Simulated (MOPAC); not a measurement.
# How the settings of MOPAC move a run on SnTePbSe

Simulated with MOPAC 23.2.5. This is a test of settings. The cell began as a database structure and was relaxed with r2SCAN+rVV10 in plane waves (unnamed code). It may be hypothetical. All runs are without spin polarisation.

The symmetry is R3m (No. 160, trigonal); a = 4.411 Å, c = 21.584 Å in the conventional setting, 30.31 Å³ an atom. Around Sn lie 3 Se at 3.00 Å and 3 Te at 3.17 Å; around Te lie 3 Sn at 3.17 Å and 3 Pb at 3.20 Å; around Pb lie 3 Se at 3.11 Å and 3 Te at 3.20 Å; around Se lie 3 Sn at 3.00 Å and 3 Pb at 3.11 Å.

The base run uses PM7 on a cluster of 108 atoms.

```
PM7 1SCF GRADIENTS AUX(PRECISION=6) THREADS=1
crystal as a cluster of 3x3x1 conventional cells

Sn 2.205593 1 1.273400 1 -3.733607 1
Te 2.205593 1 1.273400 1 -9.038652 1
Pb 2.205593 1 1.273400 1 -14.288121 1
Se 2.205593 1 1.273400 1 -19.705738 1
Sn 0.000000 1 5.093600 1 -3.733607 1
Te 0.000000 1 5.093600 1 -9.038652 1
Pb 0.000000 1 5.093600 1 -14.288121 1
Se 0.000000 1 5.093600 1 -19.705738 1
Sn 0.000000 1 2.546800 1 -18.123181 1
Te 0.000000 1 2.546800 1 -1.843864 1
Pb 0.000000 1 2.546800 1 -7.093334 1
Se 0.000000 1 2.546800 1 -12.510951 1
Sn 0.000000 1 0.000000 1 -10.928394 1
Te -0.000000 1 0.000000 1 -16.233439 1
Pb -0.000000 1 0.000000 1 -21.482908 1
Se -0.000000 1 0.000000 1 -5.316163 1
Sn -2.205593 1 8.913799 1 -3.733607 1
Te -2.205593 1 8.913799 1 -9.038652 1
Pb -2.205593 1 8.913799 1 -14.288121 1
Se -2.205593 1 8.913799 1 -19.705738 1
Sn -2.205593 1 6.366999 1 -18.123181 1
Te -2.205593 1 6.366999 1 -1.843864 1
[... 73 lines left out ...]
Se 6.616780 1 6.366999 1 -12.510951 1
Sn 6.616780 1 3.820200 1 -10.928394 1
Te 6.616780 1 3.820200 1 -16.233439 1
Pb 6.616780 1 3.820200 1 -21.482908 1
Se 6.616780 1 3.820200 1 -5.316163 1
Sn 4.411187 1 10.187199 1 -18.123181 1
Te 4.411187 1 10.187199 1 -1.843864 1
Pb 4.411187 1 10.187199 1 -7.093334 1
Se 4.411187 1 10.187199 1 -12.510951 1
Sn 4.411187 1 7.640399 1 -10.928394 1
Te 4.411187 1 7.640399 1 -16.233439 1
Pb 4.411187 1 7.640399 1 -21.482908 1
Se 4.411187 1 7.640399 1 -5.316163 1
Tv -6.616780 1 11.460599 1 0.000000 1
Tv 13.233560 1 0.000000 1 0.000000 1
Tv 0.000000 1 0.000000 1 -21.584362 1
```

Command: `mopac run.mop`. It took 13 s on 1 thread of AMD EPYC 9R14 (Zen 4), on a shared host, peak memory 0.035 GiB.

It converged with a gap of 5.25 eV. MOPAC's gap is a Hartree-Fock orbital gap, usually far wider than a measured one, and its energy is the heat of formation.

Each further run moved one setting: method (Hamiltonian); CUTOFP (reach of the lattice sums in Å); ITRY (limit on SCF cycles); cluster (size of the cluster in conventional cells). Changes are from the base run, which isn't itself converged in every setting; energies of another Hamiltonian, functional, basis or charge aren't compared.

```
                          setting   how it ended  gap change (eV)  energy change (meV/atom)  time (s)
                     method = RM1        refused                –                         –      0.06
                method = PM6-D3H4      converged            -2.38                         –       4.9
                   method = MNDOD        refused                –                         –      0.06
                      CUTOFP = 10      converged             0.06                      -0.3        11
       ITRY = 3 (poor on purpose)  not converged                –                         –      0.81
cluster = 1x1x1 (poor on purpose)        refused                –                         –      0.05
```

With method = RM1 nothing was computed: the Hamiltonian has no parameters for an element here. With method = MNDOD nothing was computed: the Hamiltonian has no parameters for an element here. With ITRY = 3 the cycle ended unconverged. With cluster = 1x1x1 nothing was computed: the program stopped at its input check.

The end of the log, shortened, for method = RM1:

```
 DATA ARE NOT AVAILABLE FOR ELEMENT NO. 50
 DATA ARE NOT AVAILABLE FOR ELEMENT NO. 52
 DATA ARE NOT AVAILABLE FOR ELEMENT NO. 82
          SOME ELEMENTS HAVE BEEN SPECIFIED FOR WHICH
          NO PARAMETERS ARE AVAILABLE.  CALCULATION STOPPED.
          Parameters for some elements are missing
           Empirical Formula: Sn27 Te27 Pb27 Se27  =   108 atoms
 *     Error and normal termination messages reported in this calculation     *
 * Parameters for some elements are missing                                   *
 * JOB ENDED NORMALLY                                                         *
 TOTAL JOB TIME:             0.01 SECONDS
 == MOPAC DONE ==
```

Spin-orbit coupling is left out; in compounds of Pb, Bi, Tl or Hg it can lower a gap by up to about 1 eV, split its edges or invert the bands.
